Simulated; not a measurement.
A plane-wave DFT run (scalar-relativistic PAW potentials unless the input names others): input and command.

```yaml
crystal:
  lattice:
    - [0.0, 2.535, 2.535]
    - [2.535, 0.0, 2.535]
    - [2.535, 2.535, 0.0]
  atoms:
    - { symbol: Zr, position: [-0.0523007974, 0.0, 0.0] }
    - { symbol: O, position: [0.25, 0.25, 0.25] }
    - { symbol: O, position: [0.75, 0.75, 0.75] }
kpoints:
  mp_grid: { grid: [8, 8, 8] }
hamiltonian:
  xc: r2scan
scf:
  occupations: { method: gaussian, width: 0.05 }
output:
  forces: true
  eigenvalues: true
  stress: true
```

```bash
dft run input.yaml --threads 1 --pin off --max-ram 2560MiB --backend cpu --events-out ev --progress --plain --runs-dir out
```

Abridged log:
```
Basis set: ecut = 500 eV, 869 PW (Γ), exchange–correlation on 108×108×108 points (64 copies of the dense FFT grid, shifted against one another)
Bands: 16, of which v1, the nominal top of the filled ones, is band 12 counted from 1 (11 counted from 0)
Symmetry: 4 space group operations
k-points: 95 of 512 (time reversal used)
SCF iter   1: F=—  HF=-5337.870565 eV  |F-HF|=—  |Δ(HF+E_count)|=         —  Δρ=1.58e-2  dr2=9.63e-2  dr2_τ=2.06e-1  ethr=1.77e-3  ⟨swp⟩=6.2  Hψ=7738  notcnv=0
SCF iter   2: F=—  HF=-5337.946331 eV  |F-HF|=—  |Δ(HF+E_count)|=   7.58e-2  Δρ=1.14e-2  dr2=2.30e-2  dr2_τ=8.90e-3  ethr=4.01e-4  ⟨swp⟩=2.7  Hψ=3490  notcnv=0
SCF iter   3: F=—  HF=-5337.941016 eV  |F-HF|=—  |Δ(HF+E_count)|=   5.31e-3  Δρ=3.35e-3  dr2=1.55e-3  dr2_τ=2.13e-4  ethr=9.60e-5  ⟨swp⟩=2.0  Hψ=2571  notcnv=0
SCF iter   4: F=—  HF=-5337.941280 eV  |F-HF|=—  |Δ(HF+E_count)|=   2.64e-4  Δρ=7.79e-4  dr2=8.37e-5  dr2_τ=1.88e-5  ethr=6.46e-6  ⟨swp⟩=3.0  Hψ=2803  notcnv=0
SCF iter   5: F=—  HF=-5337.941280 eV  |F-HF|=—  |Δ(HF+E_count)|=   1.15e-7  Δρ=8.97e-5  dr2=6.83e-7  dr2_τ=1.94e-7  ethr=3.49e-7  ⟨swp⟩=2.0  Hψ=2094  notcnv=0
SCF iter   6: F=-5337.941281 eV  HF=-5337.941281 eV  |F-HF|=9.41e-9  |Δ(HF+E_count)|=   8.96e-7  Δρ=1.47e-5  dr2=2.31e-8  dr2_τ=7.93e-9  ethr=4.17e-10  ⟨swp⟩=6.7  Hψ=7448  notcnv=0
SCF 1 converged in 6 iterations: F = -5337.941281 eV  dr2 = 2.31e-8
SCF converged after 6 iterations
Free energy (F): -5337.941281 eV
Harris-Foulkes:  -5337.941281 eV  (|F-HF|=9.41e-9)
Internal energy: -5337.941281 eV  (E = F + TS)
E sigma→0 (E₀):  -5337.941281 eV
Fermi energy:    14.122138 eV
--- Forces (eV/Å), atoms counted from 1 ---
  atom   1  Zr     0.00000000     0.96882361     0.96882361
  atom   2  O      0.38432243    -0.48441857    -0.48441857
  atom   3  O     -0.38432243    -0.48441857    -0.48441857
--- Stress (GPa, compression-positive) ---
        7.368420       0.000000       0.000000
        0.000000       6.879987       2.789004
        0.000000       2.789004       6.879987
  P = ⅓ Tr σ = 7.0428 GPa (70.428 kbar)
```

Apart from outputs and empty bands, the input differs from a reference run on usual settings in hamiltonian.xc: "pbe" → "r2scan"; basis.ecutwfc: 420 → not typed. The reference, at the same geometry (not necessarily relaxed), gave pressure 10.71 GPa, largest force 1.326 eV/Å, gap on the mesh 3.52 eV. This run converged in 6 SCF iterations (reference: 6) with a total energy on another zero, pressure 7.04 GPa, largest force 1.370 eV/Å, gap on the mesh 3.99 eV.

The run took 8.3 s on 1 thread of Intel(R) Xeon(R) Processor @ 2.70GHz, with other jobs on the host, peak memory 0.46 GiB.